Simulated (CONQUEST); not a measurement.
CsAu:

```
Au Cs
1.0
     4.25800    0.00000    0.00000
     0.00000    4.25800    0.00000
     0.00000    0.00000    4.25800
Au Cs
1 1
Direct
  0.00000 0.00000 0.00000
  0.50000 0.50000 0.50000
```

```yaml
Program: CONQUEST 1.3
Task: single point
Functional: PBEsol
Potentials_or_basis: PseudoDojo NC PBEsol, DZP, grid cutoff 120 Ha
k_mesh: 6 × 6 × 6
Occupations: fermi-dirac, width 0.05 eV
Spin: no spin polarisation
```

On this cell: pressure -0.7 GPa; largest force zero by symmetry; band gap on the k mesh 0.80 eV, indirect (least direct gap 1.45 eV).

The same run follows on a disturbed copy (atoms moved at random, drawn with an rms of 0.05 Å):

```
Au Cs
1.0
     4.25800    0.00000    0.00000
     0.00000    4.25800    0.00000
     0.00000    0.00000    4.25800
Au Cs
1 1
Cartesian
  0.0146 4.2368 0.0401
  2.0852 2.1537 2.1218
```

Question: What does the disturbed cell give?

Answer: The energy moves by +2.6 meV/atom; pressure -0.6 GPa; largest force 0.118 eV/Å; band gap on the k mesh 0.82 eV, indirect (least direct gap 1.46 eV).

Forces on the atoms (eV/Å):
```
Au  -0.076  0.065 -0.062
Cs   0.059 -0.042  0.047
```

The forces don't sum to zero, so they hold noise of the program's grid.

Caveats: spin-orbit coupling is left out, which moves the levels of the heavy elements; the basis of atomic orbitals isn't converged, which shifts pressures, moduli and gaps.

A k mesh can miss the band edges.

Time and hardware: of two timed runs behind this (PBEsol single point), the shorter took 44 s of wall time and the longer 45 s, on one thread of Intel Xeon 6975P-C (Granite Rapids). Launch command: `OMP_NUM_THREADS=1 Conquest`. The hosts were shared with other jobs, which can slow a run.
